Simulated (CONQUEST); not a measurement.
# Sn (Fd-3m) in CONQUEST: reference runs

How does Sn come out in PBEsol? The cell is run as given and disturbed.

Everything below comes from runs of CONQUEST 1.3. Logs are shortened: lines on timing, memory, paths and dates and some standing lists are left out, and cuts for length are marked.

**1. The crystal as given**

Symmetry: Fd-3m, No. 227, cubic system. The conventional cell has a = 6.467 Å, b = 6.467 Å, c = 6.467 Å, α = 90.00°, β = 90.00°, γ = 90.00°. Sn (site symmetry -43m) is surrounded by 4 Sn at 2.80 Å.

This isn't the form of Sn at room conditions, which is tetragonal (white tin).

**2. Single point, PBEsol**

The input, Conquest_input:

```
IO.Title Sn
IO.Coordinates coords.dat
IO.FractionalAtomicCoords T
IO.Iprint 2
IO.Iprint_init 1
General.NumberOfSpecies 1
General.PseudopotentialType hamann
AtomMove.TypeOfRun static
AtomMove.FullStress T
Grid.GridCutoff 120
DM.SolutionMethod diagon
Diag.MPMesh T
Diag.GammaCentred T
Diag.MPMeshX 6
Diag.MPMeshY 6
Diag.MPMeshZ 4
Diag.kT 0.00183747
minE.SCTolerance 1e-6
SC.MaxIters 100
IO.AtomChargeOutput T
IO.DumpChargeDensity T
IO.DumpESPot T
%block ChemicalSpeciesLabel
1 118.710 Sn
%endblock
```

The input, coords.dat:

```
    8.6410320509     0.0000000000     0.0000000000
    0.0000000000     8.6410320509     0.0000000000
    0.0000000000     0.0000000000    12.2202647181
4
  0.0000000000   0.5000000000   0.2500000000 1 T T T
  0.5000000000   0.0000000000   0.7500000000 1 T T T
  0.0000000000   0.0000000000   0.5000000000 1 T T T
  0.5000000000   0.5000000000   0.0000000000 1 T T T
```

Potentials or basis: PseudoDojo NC PBEsol, DZP, grid cutoff 120 Ha.

Started as:

```console
$ OMP_NUM_THREADS=1 Conquest
```

Log:

```text
Simulation cell dimensions:     8.6410 a0 x     8.6410 a0 x    12.2203 a0

      Atomic coordinates (a0)
         Atom         X         Y         Z  Species
            1    0.0000    4.3205    3.0551        1
            2    4.3205    0.0000    9.1652        1
            3    0.0000    0.0000    6.1101        1
            4    4.3205    4.3205    0.0000        1

         Monkhorst-Pack mesh:   6 x   6 x   4 gamma-centred
        This calculation includes non-local pseudopotentials,
         with a maximum core radius of      7.49378415

    Job title: Sn
    Job to be run: static calculation

[... 5 lines left out ...]
      Using Fermi-Dirac smearing

    Integration grid size:     48 x   48 x   64

    Integration grid spacing:  0.180 a0 x 0.180 a0 x 0.191 a0

    Number of species:  1
    --------------------------------------------------------
    |   #  mass (au)  Charge (e)  SF Rad (a0)  NSF  Label  |
    --------------------------------------------------------
    |   1    118.710      14.000        7.829   18  Sn     |
    --------------------------------------------------------
          SCF tolerance:                 0.00000100
          SCF iterations:               100

    LibXC version:  6. 2. 2
    Using the GGA functional Perdew, Burke & Ernzerhof SOL
    Using the GGA functional Perdew, Burke & Ernzerhof SOL

           radial cut-off to be used is taken to be max PAO cut-off radius for this species:    7.493784

           greatest ang. mom. for making density from PAOs:  2
    Minimum blocs/proc is     2304. Maximum blocs/proc is     2304
    set_atom_dens: In set_atomic_density, electrons :      56.000000000000
 matrix_size & matrix_size_padH =           72          72

    Screened ion int: energy:    -235.540678990743 Ha

    new_SC_potl: Starting.  Tolerance:  0.10000E-05

    PulayMixSC: Starting Pulay mixing, A_up =  0.500 A_dn =  0.500
    PulayMixSC: Spin non-polarised calculation.
          Harris-Foulkes Energy            :      -314.475787345925710 Ha
          GroundState Energy (E-(1/2)TS)   :      -314.475864912397753 Ha
          Free Energy (E-TS)               :      -314.475942478869854 Ha
          DFT Total Energy                 :      -314.459740299113037 Ha
          Total number of electrons        :        55.999999999993832
    PulayMixSC: Pulay iteration     1 residual:              0.13994E-02
          Harris-Foulkes Energy            :      -314.465563979840340 Ha
          GroundState Energy (E-(1/2)TS)   :      -314.465641391574934 Ha
          Free Energy (E-TS)               :      -314.465718803309585 Ha
          DFT Total Energy                 :      -314.464096706151679 Ha
          Total number of electrons        :        56.000047021477052
    PulayMixSC: Pulay iteration     2 residual:              0.51117E-03
          Harris-Foulkes Energy            :      -314.464462931270418 Ha
          GroundState Energy (E-(1/2)TS)   :      -314.464539501396928 Ha
          Free Energy (E-TS)               :      -314.464616071523437 Ha
          DFT Total Energy                 :      -314.464439496108298 Ha
          Total number of electrons        :        56.000080723443077
    PulayMixSC: Pulay iteration     3 residual:              0.10386E-03
          Harris-Foulkes Energy            :      -314.464445682844087 Ha
          GroundState Energy (E-(1/2)TS)   :      -314.464521837036159 Ha
          Free Energy (E-TS)               :      -314.464597991228288 Ha
          DFT Total Energy                 :      -314.464445299854333 Ha
          Total number of electrons        :        56.000091133987304
    PulayMixSC: Pulay iteration     4 residual:              0.98254E-05
          Harris-Foulkes Energy            :      -314.464444927317061 Ha
          GroundState Energy (E-(1/2)TS)   :      -314.464521136306189 Ha
          Free Energy (E-TS)               :      -314.464597345295317 Ha
          DFT Total Energy                 :      -314.464444895055408 Ha
          Total number of electrons        :        56.000090697012816
    PulayMixSC: Pulay iteration     5 residual:              0.15877E-05
          Harris-Foulkes Energy            :      -314.464445026695671 Ha
          GroundState Energy (E-(1/2)TS)   :      -314.464521239105864 Ha
          Free Energy (E-TS)               :      -314.464597451516056 Ha
          DFT Total Energy                 :      -314.464445026653607 Ha
          Total number of electrons        :        56.000089360254755
    PulayMixSC: Pulay iteration     6 residual:              0.65667E-07
    PulayMixSC: Reached SCF tolerance of  0.65667E-07 after      6 iterations
      | Number of electrons      =        56.000089
      |* band energy as 2Tr[K.H] =       -43.041173766872021 Ha
      |  screened ion-ion energy =      -235.540678990743061 Ha
      |  Ha correction           =         1.205352388643045 Ha
      |  XC correction           =       -37.087943838986668 Ha
      | GS Energy as E-(1/2)TS   =      -314.464521239105864 Ha
      | Free Energy as E-TS      =      -314.464597451516056 Ha
      |* Harris-Foulkes energy   =      -314.464445026695671 Ha
      |* DFT total energy        =      -314.464445026653607 Ha
      |  estimated accuracy      =        -0.000000000042064 Ha

    force: Forces on atoms (Ha/a0)
    force:  Atom   X              Y              Z
    force:     1   0.0000000000  -0.0000000000   0.0000000000
    force:     2  -0.0000000000  -0.0000000000  -0.0000000000
    force:     3   0.0000000000   0.0000000000  -0.0000000000
    force:     4  -0.0000000000  -0.0000000000   0.0000000000

    force: Maximum force :        0.00000000(Ha/a0) on atom         2 in z direction
    force: Force Residual:        0.00000000 Ha/a0
    force: Total stress:         -1.58045805     0.00000000     0.00000000 GPa
                            -0.00000000    -1.58045805     0.00000000
                             0.00000000     0.00000000    -1.33868016
    force: Average pressure:      1.49986542 GPa

    force: Finished force
    get_E_and_F: Change in energy during last step of electronic optimisation: -0.99379E-07

    BIBLIOGRAPHY: Please consider citing the following references in the conquest.bib file

    CONQUEST:         Bowler2002pt, Miyazaki2004, Nakata2020
    Basis:            Bowler2019
    DM:               Bowler:2006xr
    Pseudopotentials: Hamann2013, Bowler2019
    XC references from LibXC:
```

It took 35 s on 1 thread of Intel Xeon 6975P-C (Granite Rapids), shared host; peak memory 0.89 GiB.

Results:

```
Free energy            : -8557.0176 eV
Pressure               : 1.5 GPa
Band gap on the k mesh : none (metal or under the smearing width)
```

Caveat: the box holds several primitive cells, so bands are folded and the points are those of the box's own zone; the basis of atomic orbitals isn't converged, which shifts pressures, moduli and gaps; the run breaks the cell's symmetry a little.

**3. Single point, PBEsol (atoms moved at random, drawn with an rms of 0.05 Å)**

Conquest_input: that of step 2 with these lines changed.

```diff
@@ -20,4 +20,2 @@
 IO.AtomChargeOutput T
-IO.DumpChargeDensity T
-IO.DumpESPot T
 %block ChemicalSpeciesLabel
```

The input, coords.dat:

```
    8.6410320509     0.0000000000     0.0000000000
    0.0000000000     8.6410320509     0.0000000000
    0.0000000000     0.0000000000    12.2202647181
4
  0.0177595000   0.4961525000   0.2551715000 1 T T T
  0.5177595000   0.9961525000   0.7551715000 1 T T T
  0.0018455000   0.9928345000   0.5018365000 1 T T T
  0.5018455000   0.4928345000   0.0018365000 1 T T T
```

Potentials or basis: PseudoDojo NC PBEsol, DZP, grid cutoff 120 Ha.

Started as:

```console
$ OMP_NUM_THREADS=1 Conquest
```

It took 34 s on 1 thread of Intel Xeon 6975P-C (Granite Rapids), shared host; peak memory 0.89 GiB.

It converged, with:

- Free energy: -8556.9718 eV
- Pressure: 1.6 GPa
- Largest force: 0.593 eV/Å
- Band gap on the k mesh: none (metal or under the smearing width)

Forces in eV/Å, atoms in the order of the input:
```
Sn  -0.567 -0.133 -0.109
Sn  -0.567 -0.133 -0.109
Sn   0.565  0.122  0.108
Sn   0.565  0.122  0.108
```

Levels at points of the mesh, in eV from the Fermi level:
```tsv
k point	band 24	band 25	band 26	band 27	band 28	band 29	band 30	band 31	band 32	band 33
(0.00, 0.00, 0.00)	-2.55	-2.49	-0.65	-0.13	0.03	0.37	0.68	0.76	1.97	2.24
(0.00, 0.00, 0.50)	-4.23	-1.67	-1.67	-1.60	-1.60	0.99	0.99	2.26	2.26	4.94
(0.00, 0.50, 0.00)	-5.73	-3.12	-3.12	-1.17	-1.17	1.61	1.61	3.98	3.98	4.46
(0.00, 0.50, 0.50)	-6.42	-1.33	-1.31	-0.99	-0.98	-0.05	0.00	2.98	3.01	3.46
(0.50, 0.00, 0.00)	-5.62	-3.10	-3.10	-1.27	-1.27	1.55	1.55	4.09	4.09	4.40
(0.50, 0.00, 0.50)	-6.14	-1.28	-1.25	-1.12	-1.01	-0.20	0.05	3.06	3.07	3.24
(0.50, 0.50, 0.00)	-7.46	-2.60	-2.57	-2.48	-2.46	0.60	0.64	0.81	0.86	8.05
(0.50, 0.50, 0.50)	-7.41	-3.23	-3.23	-3.06	-3.06	3.55	3.55	3.60	3.60	3.92
```

Caveat: the box holds several primitive cells, so bands are folded and the points are those of the box's own zone; the basis of atomic orbitals isn't converged, which shifts pressures, moduli and gaps.
